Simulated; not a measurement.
# Carriers in SiC (P6_3mc)

```xyz
4
Lattice="3.0753 0.0000 0.0000 -1.5377 2.6633 0.0000 0.0000 0.0000 5.0482" Properties=species:S:1:pos:R:3 pbc="T T T"
Si    0.0000    1.7755    0.0232
Si    1.5377    0.8878    2.5473
C     0.0000    1.7755    1.9203
C     1.5377    0.8878    4.4445
```

Conventional cell: a = 3.075 Å, b = 3.075 Å, c = 5.048 Å, α = 90.00°, β = 90.00°, γ = 120.00°. Si (atom 1) has 4 C at 1.88 to 1.90 Å as nearest neighbours. Around C (atom 3) lie 4 Si at 1.88 to 1.90 Å.

Unless marked otherwise, the numbers come from r²SCAN, all-electron LAPW, scalar-relativistic. k mesh 8×8×6, fixed occupations, basis error target 1 meV/atom. The cell was relaxed by PAW under this functional.

Extrema are searched on a 12×12×8 mesh and refined by Newton steps; masses come from band slopes 0.005 Å⁻¹ away, 1/m* = (1/ħ²) d²E/dk², negative for holes (the finite step makes the lightest masses up to about 3 % heavy). k is in units of the reciprocal vectors.

Where are the band edges, and is the gap direct?

The valence maximum lies at Gamma (0.000, 0.000, 0.000) and the conduction minimum at K (0.333, 0.333, 0.000), so the generalised Kohn-Sham gap of 2.658 eV is indirect; the least direct gap on the mesh is 4.481 eV. A further conduction extremum at M (0.000, -0.500, 0.000) lies 0.568 eV from the edge (3 equivalent points). A further conduction extremum at (0.000, -0.500, 0.364) lies 0.753 eV from the edge (6 equivalent points).

What are the electron masses at the edge?

The principal masses are 0.258, 0.428, 0.428 mₑ. One valley has a density-of-states mass (m₁m₂m₃)^(1/3) = 0.361; 2 valleys give N^(2/3) times that, 0.574; the direction-averaged conductivity mass 3/Σ(1/mᵢ) is 0.351 mₑ.

Several bands lie at or near the hole edge, or its surface isn't an ellipsoid. What are the masses by direction?

```tsv
direction	branch from the edge	its level at the point (eV from the edge)	m*/mₑ
x	1	0.000	-2.3
x	2	0.000	-0.308
x	3	-0.113	-1.32
y	1	0.000	-2.3
y	2	0.000	-0.308
y	3	-0.113	-1.32
z	1	0.000	-1.46
z	2	0.000	-1.46
z	3	-0.113	-0.193
x+y	1	0.000	-2.3
x+y	2	0.000	-0.308
x+y	3	-0.113	-1.32
x+z	1	0.000	-1.79
x+z	2	0.000	-0.509
x+z	3	-0.113	-0.337
y+z	1	0.000	-1.79
y+z	2	0.000	-0.509
y+z	3	-0.113	-0.337
x+y+z	1	0.000	-1.93
x+y+z	2	0.000	-0.418
x+y+z	3	-0.113	-0.448
```

Along the Cartesian direction x+y+z the conduction slope is 0.1086 eV·Å one step out. What is it four steps out, and what does that say?

0.4342 eV·Å, 3.996 times the first; a parabola would give 4, so the band is nearly parabolic here.

What electronic dielectric constant and refractive index follow from the same bands (independent particles)?

ε∞ = (6.48, 6.48, 6.80), so n ≈ √ε∞ = 2.57 (mean over directions) well under the gap and the normal reflectivity is ((n − 1)/(n + 1))² = 0.193. Local fields, left out here, lower ε∞ by several per cent.

What gap does PAW give in the same cell?

2.652 eV, -6 meV from the LAPW value.

Cells strained by ±0.5 % (all lengths, zz alone, equal engineering shears γ in yz, zx, xy; ions relaxed) give deformation potentials. How do the edge levels move, in eV per unit strain against the centre of the top valence set?

```tsv
point	k	side	bands	level (eV)	d/dlnV	d/dε_zz	d/dγ	split/ε_zz	split/γ
Gamma	0.00 0.00 0.00	valence	2	0.000	0.00	0.00	0.00*	0.00	8.43
Gamma	0.00 0.00 0.00	conduction	1	5.375	-9.02	5.18	-0.13*	–	–
K	-0.67 0.33 0.00	valence	1	-3.983	3.22	-4.26	-0.21	–	–
K	-0.67 0.33 0.00	conduction	1	2.658	1.51	-5.87	-0.13	–	–
M	0.50 -0.50 0.00	valence	1	-1.256	0.31	-2.47	-7.61	–	–
M	0.50 -0.50 0.00	conduction	1	3.226	-2.04	3.61	-11.65	–	–
M	0.00 0.50 0.00	valence	1	-1.256	0.31	-2.47	-0.13	–	–
M	0.00 0.50 0.00	conduction	1	3.226	-2.04	3.61	-0.13	–	–
M	0.50 0.00 0.00	valence	1	-1.256	0.31	-2.47	7.35	–	–
M	0.50 0.00 0.00	conduction	1	3.226	-2.04	3.61	11.39	–	–
general	0.50 -0.50 -0.36	conduction	1	3.411	-2.22	-10.49	-2.86	–	–
general	0.00 0.50 -0.36	conduction	1	3.411	-2.22	-10.49	-0.13	–	–
general	0.50 0.00 -0.36	conduction	1	3.411	-2.22	-10.49	2.60	–	–
A	0.00 0.00 -0.50	conduction	2	6.495	-9.20	0.61	-0.14	0.00	0.75
L	-0.50 0.00 -0.50	conduction	2	3.721	-2.50	-8.27	4.43	0.00	10.42
L	-0.50 0.50 -0.50	conduction	2	3.721	-2.50	-8.27	-4.70	0.00	2.80
L	0.00 -0.50 -0.50	conduction	2	3.721	-2.50	-8.27	-0.13	0.00	7.62
```

Sets with another level within 0.15 eV are left out, since it mixes in under strain; the reference set stays in any case. Entries marked * vanish by symmetry to first order; what they show is the residue of the finite step. These cells use a basis error target of 0.5 meV/atom.

Keep in mind: semilocal gaps are low, and what follows the gap (onsets, screening, light masses) shifts with it; without spin-orbit coupling, bands that meet at the valence top are not the light and heavy holes of experiment; the frozen-core PAW files of the compared runs were fitted under PBE, their cores solved anew for this functional.

Timing: 10 timed runs behind this (inputs of 4 atoms) took 7.1 s to 4.7 min of wall time each (median 55 s), on 2 threads of Arm Neoverse V1. Among them: r2SCAN band structure, 63 s. Launch command: `dft run input.yaml --threads 2 --pin off --max-ram 6144MiB --backend cpu --events-out ev --progress --plain --runs-dir out`. The hosts were shared, and the program was a development build.
